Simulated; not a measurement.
# CaRhO3 (Pm-3m): reference runs

How does CaRhO3 come out in PBE? The cell is run as given and disturbed.

All numbers are computed with an electronic-structure code; they aren't measurements. Logs are shortened: lines on timing, memory, paths and dates and some standing lists are left out, and cuts for length are marked.

## (1) The structure

It takes space group Pm-3m (No. 221, cubic). The conventional cell has a = 3.954 Å, b = 3.954 Å, c = 3.954 Å, α = 90.00°, β = 90.00°, γ = 90.00°. Rh (site symmetry m-3m) has 6 O at 1.98 Å as nearest neighbours. Ca (site symmetry m-3m) has 12 O at 2.80 Å as nearest neighbours. O (site symmetry 4/mmm) is surrounded by 2 Rh at 1.98 Å.

The cell comes from a database or a generator and needn't be the stable form of this composition.

## (2) Single point, PBE

Contents of input.yaml:

```yaml
crystal:
  lattice:
    - [3.954209, 0.0, 0.0]
    - [0.0, 3.954209, 0.0]
    - [0.0, 0.0, 3.954209]
  atoms:
    - { symbol: Rh, position: [0.5, 0.5, 0.5] }
    - { symbol: Ca, position: [0.0, 0.0, 0.0] }
    - { symbol: O, position: [0.0, 0.5, 0.5] }
    - { symbol: O, position: [0.5, 0.0, 0.5] }
    - { symbol: O, position: [0.5, 0.5, 0.0] }
hamiltonian:
  xc: pbe
  pseudopotentials: { kind: paw }
kpoints:
  mp_grid: { grid: [7, 7, 7] }
scf:
  occupations: { method: fermi_dirac, width: 0.05 }
output:
  forces: true
  stress: true
  eigenvalues: true
  write_density: true
  write_potential: true
  elf: true
  volumetric_format: npy
```

Potentials or basis: built-in PAW.

Run with:

```
dft run input.yaml --threads 2 --pin off --max-ram 5120MiB --backend cpu --events-out ev --progress --plain --runs-dir out
```

The log of the run:

```text
Warning: RAYON_NUM_THREADS=2 ignored (pool sized by the plan → 2); use --threads N
Engine: dft, aarch64-unknown-linux-gnu
Pseudopotentials: kind: paw
Pseudopotential: Rh, paw, valence charge 17, recommended cutoff 420 eV (normal), Rh.paw
Pseudopotential: Ca, paw, valence charge 10, recommended cutoff 420 eV (normal), Ca.paw
Pseudopotential: O, paw, valence charge 6, recommended cutoff 420 eV (normal), O.paw
Functional definition: PBE
  parameter kappa = 0.804
  parameter beta = 0.06672455060314922
  exchange = pbe_x(kappa = kappa, mu = beta*pi^2/3)
  correlation = pbe_c(beta = beta)
Crystal: 5 atoms, lattice volume = 61.827 Å³
Basis set: ecut = 420 eV, 1213 PW (Γ), exchange–correlation on 54×54×54 points (8 copies of the dense FFT grid, shifted against one another)
Bands: 28, of which v1, the nominal top of the filled ones, is band 23 counted from 1 (22 counted from 0)
Symmetry: 48 space group operations
Space group: Pm-3m (ITA 221), of the structure as read, at distance tolerance 4.0e-5 Å
k-points: 20 of 343
Non-local potential: Rh, projectors of the file, l = 0: 3, l = 1: 2, l = 2: 2, l = 3: 1
Non-local potential: Ca, projectors of the file, l = 0: 3, l = 1: 2, l = 2: 2
Non-local potential: O, projectors of the file, l = 0: 2, l = 1: 2, l = 2: 1
PAW form: soft (Blöchl's): semilocal exchange-correlation on the pseudo side does not see the compensation charge
PAW one-centre angular grid: Rh, 590 points (default); XC on 64 Gauss nodes
PAW one-centre angular grid: Ca, 110 points (default); XC on 64 Gauss nodes
PAW one-centre angular grid: O, 110 points (default); XC on 64 Gauss nodes
Initial density: superposition of atomic densities (neutral atoms: chi_scale 0, normalization atom), corrected by the library's trained network
Initial wavefunctions: pseudopotential atomic-orbital guess
Functional: x = pbe(κ = 0.804, μ = 0.2195149727645171), c = pbe(β = 0.06672455060314922)
SCF iter   1: F=—  HF=-9921.773316 eV  |F-HF|=—  |Δ(HF+E_count)|=         —  Δρ=7.67e-3  dr2=9.51e-3  ethr=1.77e-3  ⟨swp⟩=6.5  Hψ=2490  notcnv=0
preconditioner: auto → Kerker (q_TF=auto, 2.588 Å⁻¹)  [metal: Δε(μ)=0.023 eV  Ē_g=12.720 eV  σ=0.050 eV  W_gap=0.11  n_scr=18 (ndim 8)  ℏωp=27.9 eV  f_vac=0.008  D(μ)=9.78/eV (n_scr^D=170)]
SCF iter   2: F=—  HF=-9921.773588 eV  |F-HF|=—  |Δ(HF+E_count)|=   2.73e-4  Δρ=4.02e-3  dr2=2.45e-3  ethr=2.11e-5  ⟨swp⟩=2.0  Hψ=954  notcnv=0
SCF iter   3: F=—  HF=-9921.773642 eV  |F-HF|=—  |Δ(HF+E_count)|=   5.37e-5  Δρ=5.39e-4  dr2=8.22e-5  ethr=5.44e-6  ⟨swp⟩=2.5  Hψ=1027  notcnv=0  defer=2
SCF iter   4: F=—  HF=-9921.774682 eV  |F-HF|=—  |Δ(HF+E_count)|=   1.04e-3  Δρ=1.49e-4  dr2=1.03e-5  ethr=1.83e-7  ⟨swp⟩=2.0  Hψ=774  notcnv=0  defer=2
SCF iter   5: F=—  HF=-9921.774685 eV  |F-HF|=—  |Δ(HF+E_count)|=   3.52e-6  Δρ=4.17e-5  dr2=1.94e-6  ethr=2.30e-8  ⟨swp⟩=2.2  Hψ=800  notcnv=0  defer=2
SCF iter   6: F=—  HF=-9921.774685 eV  |F-HF|=—  |Δ(HF+E_count)|=   2.66e-8  Δρ=1.73e-5  dr2=3.19e-7  ethr=4.31e-9  ⟨swp⟩=2.0  Hψ=825  notcnv=0  defer=2
SCF iter   7: F=-9921.774685 eV  HF=-9921.774685 eV  |F-HF|=1.21e-8  |Δ(HF+E_count)|=   8.69e-8  Δρ=4.89e-6  dr2=2.67e-8  ethr=2.22e-10  ⟨swp⟩=8.7  Hψ=3546  notcnv=0
SCF 1 converged in 7 iterations: F = -9921.774685 eV  dr2 = 2.67e-8
SCF converged after 7 iterations
Free energy (F): -9921.774685 eV
Harris-Foulkes:  -9921.774685 eV  (|F-HF|=1.21e-8)
Internal energy: -9921.699697 eV  (E = F + TS)
E sigma→0 (E₀):  -9921.737191 eV
Entropy (-TS):   -0.074988 eV (-14.998 meV/atom)
Fermi energy:    10.574222 eV
--- Per-component energies (eV) ---
  E_band       = -366.496910
  E_kinetic    = 1369.198361
  E_local      = -4020.202880  (includes V_loc(G=0)·N_el)
  E_nonlocal   = 560.461833
  E_hartree    = 1446.426708
  E_xc         = -578.520189
  E_vxc        = -729.593877  (∫ρ·V_xc dr)
  E_paw        = -4917.201520  (= ΣΔE_a)
  E_vpaw       = -439.218080  (= ΣTr[D̂ρ^β])
  E_aug_tail   = 0.008342  (compensation charges beyond the density's cutoff)
  E_ewald      = -3781.870352
  E_smearing   = -0.074988  (= −TS)
  E_closure    = 0.000000  (closes the sum)
  Σ components = -9921.774685   (vs F -9921.774685, Δ=0.00e0)
--- Forces (eV/Å), atoms counted from 1 ---
  atom   1  Rh     0.00000000     0.00000000    -0.00000000
  atom   2  Ca    -0.00000000    -0.00000000    -0.00000000
  atom   3  O      0.00000000    -0.00000000    -0.00000000
  atom   4  O      0.00000000    -0.00000000    -0.00000000
  atom   5  O      0.00000000     0.00000000    -0.00000000
  max |Σ_I F_I| component: 1.67e-28 eV/Å
--- Stress (GPa, compression-positive) ---
       -4.049989      -0.000000       0.000000
       -0.000000      -4.049989       0.000000
        0.000000       0.000000      -4.049989
  P = ⅓ Tr σ = -4.0500 GPa (-40.500 kbar)
--- Band table (eV; the first three rows and the last of 20) ---
  k-point 0: bands = ["-69.2678", "-37.1295", "-37.1295", "-37.1295", "-29.8189", "-10.7621", "-10.7621", "-10.7621", "-8.2182", "-7.2498", "-7.2498", "6.0624", "6.0624", "6.0624", "7.7038", "7.7038", "7.7038", "8.4004", "8.4004", "8.4004", "8.7091", "8.7091", "8.7091", "9.9346", "9.9346", "14.3806", "14.3806", "14.4346"]
  k-point 1: bands = ["-69.2678", "-37.1312", "-37.1294", "-37.1294", "-29.8180", "-10.7994", "-10.7605", "-10.7605", "-8.1179", "-7.2445", "-7.2014", "5.4581", "6.0327", "6.0327", "7.1713", "7.1713", "7.7137", "7.9264", "8.2619", "8.5590", "8.5590", "9.1811", "9.1811", "9.9364", "11.0765", "14.5782", "14.6190", "14.8717"]
  k-point 2: bands = ["-69.2678", "-37.1349", "-37.1292", "-37.1292", "-29.8160", "-10.8787", "-10.7568", "-10.7568", "-7.8908", "-7.2323", "-7.0845", "4.2604", "5.9498", "5.9498", "6.6227", "6.6227", "7.2740", "7.7361", "7.9805", "8.5185", "8.5185", "9.9399", "10.0234", "10.0234", "12.3637", "15.0601", "15.1338", "15.8037"]
  k-point 19: bands = ["-69.2677", "-37.1368", "-37.1368", "-37.1368", "-29.8066", "-10.8248", "-10.8192", "-10.8192", "-6.9570", "-6.9118", "-6.9118", "3.3146", "3.3146", "3.9350", "4.5010", "4.5462", "4.5462", "9.3390", "9.3390", "9.4189", "10.8065", "10.8390", "10.8390", "15.2752", "15.2752", "15.3404", "15.5775", "15.5775"]
```

It took 1.6 s on 2 threads of Arm Neoverse V1, shared host; peak memory 0.33 GiB.

Results:

```yaml
Free_energy: -9921.7747 eV
Pressure: -4.0 GPa
Band_gap_on_the_k_mesh: none (metal or under the smearing width)
```

Caveat: the pressure holds a Pulay correction of +0.6 GPa for the finite cutoff; an odd number of electrons without spin polarisation forces a metal; a magnetic or distorted state may lie lower.

## (3) Single point, PBE (atoms moved at random, drawn with an rms of 0.05 Å)

Contents of input.yaml:

```yaml
crystal:
  lattice:
    - [3.954209, 0.0, 0.0]
    - [0.0, 3.954209, 0.0]
    - [0.0, 0.0, 3.954209]
  atoms:
    - { symbol: Rh, position: [0.497572, 0.49616, 0.496107] }
    - { symbol: Ca, position: [0.006961, -0.002432, -0.010073] }
    - { symbol: O, position: [-0.00345, 0.500421, 0.501042] }
    - { symbol: O, position: [0.489861, -0.003994, 0.501075] }
    - { symbol: O, position: [0.489965, 0.497122, -0.003199] }
hamiltonian:
  xc: pbe
  pseudopotentials: { kind: paw }
kpoints:
  mp_grid: { grid: [7, 7, 7] }
scf:
  occupations: { method: fermi_dirac, width: 0.05 }
output:
  forces: true
  stress: true
  eigenvalues: true
```

Potentials or basis: built-in PAW.

Run with:

```
dft run input.yaml --threads 2 --pin off --max-ram 5120MiB --backend cpu --events-out ev --progress --plain --runs-dir out
```

Run time: 15 s. Hardware: 2 threads of Arm Neoverse V1, shared host; peak memory 0.53 GiB.

It converged, with:

```
Free energy            : -9921.7817 eV
Pressure               : -4.0 GPa
Largest force          : 0.242 eV/Å
Band gap on the k mesh : none (metal or under the smearing width)
```

Forces in eV/Å, atoms in the order of the input:
```
Rh   0.199 -0.047 -0.129
Ca   0.091 -0.027 -0.058
O   -0.091  0.021  0.066
O   -0.100  0.066  0.065
O   -0.099 -0.014  0.056
```

Levels at points of the mesh, in eV from the Fermi level:
| k point | band 21 | band 22 | band 23 | band 24 | band 25 | band 26 |
| --- | --- | --- | --- | --- | --- | --- |
| (0.00, 0.00, 0.00) | -1.87 | -1.85 | -1.85 | -0.62 | -0.62 | 3.83 |

Caveat: the pressure holds a Pulay correction of +0.6 GPa for the finite cutoff; an odd number of electrons without spin polarisation forces a metal; a magnetic or distorted state may lie lower.
